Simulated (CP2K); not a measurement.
Na2Te under changes of volume

One of the cells (32.605 Å³/atom); the others are scaled copies at fixed shape and fractional positions:

```
CELL_PARAMETERS angstrom
5.17178 0.00000 0.00000
2.58589 4.47889 0.00000
2.58589 1.49296 4.22274
ATOMIC_POSITIONS crystal
Te 0.00000 0.00000 0.00000
Na 0.75000 0.75000 0.75000
Na 0.25000 0.25000 0.25000
```

```yaml
Program: CP2K 2026.2
Functional: PBE
Potentials_or_basis: POTENTIAL_UZH Te GTH-PBE-q6, Na GTH-PBE-q9; TZVP-MOLOPT-PBE-GTH basis
Density_cutoff: 18368 eV
k_mesh: 6 × 6 × 6
Occupations: fermi-dirac, width 0.05 eV
Spin: no spin polarisation
```

```tsv
volume (Å³/atom)	energy over the lowest point (meV/atom)	pressure (GPa)	gap on the mesh (eV)
30.649	15.46	1.9	2.15
31.301	8.65	1.4	2.09
31.953	3.94	0.9	2.04
32.605	?	?	?
33.257	0.00	0.1	1.94
33.909	0.42	-0.3	1.89
34.561	2.22	-0.6	1.84
```

Problem. What does the run at 32.605 Å³/atom give?

Solution. Energy over the lowest point 1.12 meV/atom; pressure 0.5 GPa; gap on the mesh 1.99 eV.

Worked out: A Birch-Murnaghan fit of order 3 (a polynomial in V^(-2/3)) to the other rows has its minimum at 33.40 Å³/atom with B0 = V·E''(V) = 18.9 GPa and B' = 4.3. It gives 1.12 meV/atom at 32.605 Å³/atom, against the run's 1.12, and -dE/dV = 0.5 GPa, against 0.5. A straight line through the other rows of the gap, of slope -2.55 eV per unit of ln V (its deformation potential), gives 1.99 eV, against the run's 1.99.

Energies are extrapolated to zero smearing.

Caveats: spin-orbit coupling is left out, which moves the levels of the heavy elements; the basis of atomic orbitals isn't converged, which shifts pressures, moduli and gaps.

Cost: 7 timed runs behind this (PBE single point; inputs of 3 atoms) needed 28 to 36 s of wall time each (median 30 s), on one thread of Arm Neoverse V2. Launch command: `OMP_NUM_THREADS=1 cp2k.psmp -i na2te_eos.inp -o na2te_eos.out`. The hosts were shared, so the times are rough.
